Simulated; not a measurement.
BeCo:

```xyz
2
Lattice="2.6060 0.0000 0.0000 0.0000 2.6060 0.0000 0.0000 0.0000 2.6060" Properties=species:S:1:pos:R:3 pbc="T T T"
Co    1.3030    1.3030    1.3030
Be    0.0000    0.0000    0.0000
```

| Quantity | Value |
| --- | --- |
| Program | unnamed code |
| Task | single point |
| Functional | PBE |
| Potentials or basis | built-in PAW |
| Cutoff | 420 eV (not typed: the program's choice for these potentials) |
| k mesh | 10 × 10 × 10 |
| Occupations | fermi-dirac, width 0.05 eV |
| Spin | collinear spin, ferromagnetic start |
| Starting moments | [2.0, 0.0] μB |

On this cell: pressure -2.8 GPa; largest force zero by symmetry; net moment 0.42 μB per cell; site moments Co +0.44; Be -0.02 μB; band gap on the k mesh none (metal or under the smearing width).

The same run follows on a disturbed copy (atoms moved at random, drawn with an rms of 0.05 Å):

```
Co Be
1.0
     2.60600    0.00000    0.00000
     0.00000    2.60600    0.00000
     0.00000    0.00000    2.60600
Co Be
1 1
Cartesian
  1.2954 1.3129 1.3238
  -0.0253 -0.0010 -0.0291
```

Problem. What changes?

Solution. The energy (extrapolated to zero smearing) moves by +5.5 meV/atom; pressure -2.6 GPa; largest force 0.403 eV/Å; net moment 0.42 μB per cell; site moments Co +0.44; Be -0.02 μB; band gap on the k mesh none (metal or under the smearing width).

Forces in eV/Å, atoms in the order of the input:
```
Co  -0.133 -0.082 -0.372
Be   0.133  0.082  0.372
```

Stress tensor (GPa, compression positive):
```
-2.54  0.03  0.14
 0.03 -2.52  0.09
 0.14  0.09 -2.75
```

Timing: of two timed runs behind this (PBE single point; inputs of 2 atoms), the shorter took 3.3 s of wall time and the longer 39 s, on 2 threads of Arm Neoverse N1. Launch command: `dft run input.yaml --threads 2 --pin off --max-ram 5120MiB --backend cpu --events-out ev --progress --plain --runs-dir out`. The hosts were shared, and the program was a development build.
